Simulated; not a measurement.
**K₂AlH₂OF₅, one structure, two calculations**

Cell: a measured structure from the Crystallography Open Database (COD) whose atoms were relaxed with PBE, the cell held.

Space group Cmcm (No. 63); a = 9.2000, b = 8.1190, c = 7.4860 Å.

| site | Wyckoff | site symmetry | x | y | z |
| --- | --- | --- | --- | --- | --- |
| K | 8g | ..m | 0.2895 | 0.2102 | 0.2500 |
| Al | 4a | 2/m.. | 0.0000 | 0.0000 | 0.0000 |
| H | 8f | m.. | 0.5000 | 0.8847 | 0.1468 |
| O | 4c | m2m | 0.5000 | 0.9597 | 0.2500 |
| F13 | 8e | 2.. | 0.1953 | 0.0000 | 0.0000 |
| F17 | 8f | m.. | 0.5000 | 0.7233 | 0.9966 |
| F21 | 4c | m2m | 0.5000 | 0.5015 | 0.2500 |

One atom of each set is listed; the run and its k-mesh use a cell of 22 atoms with edges of 6.14, 6.14, 7.49 Å.

First run. The numbers come from a DFT calculation (PBE, plane waves and PAW, scalar-relativistic, 420 eV cutoff, Γ-centred 4×4×3 k-points, Fermi–Dirac smearing 0.02 eV).

```json
{"site": "K", "V_zz (10²¹ V/m²)": "0.60", "η": "0.56"}
{"site": "Al", "V_zz (10²¹ V/m²)": "2.48", "η": "0.36"}
{"site": "H", "V_zz (10²¹ V/m²)": "3.50", "η": "0.11"}
{"site": "O", "V_zz (10²¹ V/m²)": "-13.27", "η": "0.85"}
{"site": "F13", "V_zz (10²¹ V/m²)": "5.98", "η": "0.06"}
{"site": "F17", "V_zz (10²¹ V/m²)": "6.74", "η": "0.19"}
{"site": "F21", "V_zz (10²¹ V/m²)": "10.95", "η": "0.02"}
```

Second run. The same atoms and settings, except that the functional is r2SCAN and the cutoff is 500 eV.

(1) What does the second run give?

Answers

(1) 

| site | V_zz | η | change of V_zz |
| --- | --- | --- | --- |
| K | 0.62 | 0.43 | +0.02 |
| Al | 2.42 | 0.35 | -0.06 |
| H | 3.41 | 0.12 | -0.09 |
| O | -13.63 | 0.84 | -0.36 |
| F13 | 5.95 | 0.10 | -0.03 |
| F17 | 6.58 | 0.18 | -0.16 |
| F21 | 10.81 | 0.02 | -0.14 |

The largest change of V_zz is on O, from -13.27 to -13.63. In per cent, |V_zz| changes by +5 on K, -2 on Al, -3 on H, +3 on O, -2 to 0 on F (all sites that start above 0.5).

The lattice is static: at room temperature water may turn and average the couplings of its hydrogen. The entry's hydrogen positions were far off; the other atoms hardly move on relaxation.
For the second run: The largest force is 0.5 eV/Å, so the atoms aren't at the calculated equilibrium and relaxing them would move these values. With these PAW files V_zz is typically within 2 to 3 % of all-electron values, but misses above 10 % occur on Al.

Run times: of two timed runs behind this (inputs of 22 atoms), the shorter took 38 s of wall time and the longer 86 s, on one thread of Intel Xeon 6975P-C (Granite Rapids). Launch command: `dft run input.yaml --threads 1 --pin off --max-ram 2560MiB --backend cpu --events-out ev --progress --plain --runs-dir out`. The hosts were shared, and the program was a development build.
